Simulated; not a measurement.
The system is Y2BiO2.

```
Bi Y O
1.0
    -1.93561    1.93561    6.73631
     1.93561   -1.93561    6.73631
     1.93561    1.93561   -6.73631
Bi Y O
1 2 2
Cartesian
  0.0000 0.0000 0.0000
  0.0000 0.0000 4.4672
  0.0000 0.0000 9.0054
  1.9356 0.0000 3.3682
  0.0000 1.9356 3.3682
```

The cell comes from a database or a generator and needn't be the stable form of this composition.

Program: an electronic-structure code. Alike in all runs: task projected density of states; level LDA+U; potentials or basis built-in PAW; no spin polarisation; cell as given; k mesh 10 × 10 × 10; cutoff (eV) 420; smearing fermi-dirac 0.05 eV.

Task: Order these runs on this cell by their pressure, lowest first.
A. U Y d U = 6 eV
B. U Y d U = 8 eV
C. U Y d U = 1 eV
D. U Y d U = 4 eV

Result: C (-4.1 GPa), D (-0.4 GPa), A (2.4 GPa), B (5.3 GPa).

Caveats: spin-orbit coupling is left out, which moves the levels of the heavy elements; an odd number of electrons without spin polarisation forces a metal; a magnetic or distorted state may lie lower; U without spin polarisation on a metal has little footing; the PAW data sets come from PBE, with cores solved anew for the run's functional, which leaves a small shift of forces and pressure; the density of states is complete only up to the lowest level of the last band computed.

Timing: 4 timed runs behind this (inputs of 5 atoms) needed 36 to 45 s of wall time each, on 2 threads of Arm Neoverse V2. Launch command: `dft run input.yaml --threads 2 --pin off --max-ram 5632MiB --backend cpu --events-out ev --progress --plain --runs-dir out`. The hosts were shared with other jobs. The program was a development build.
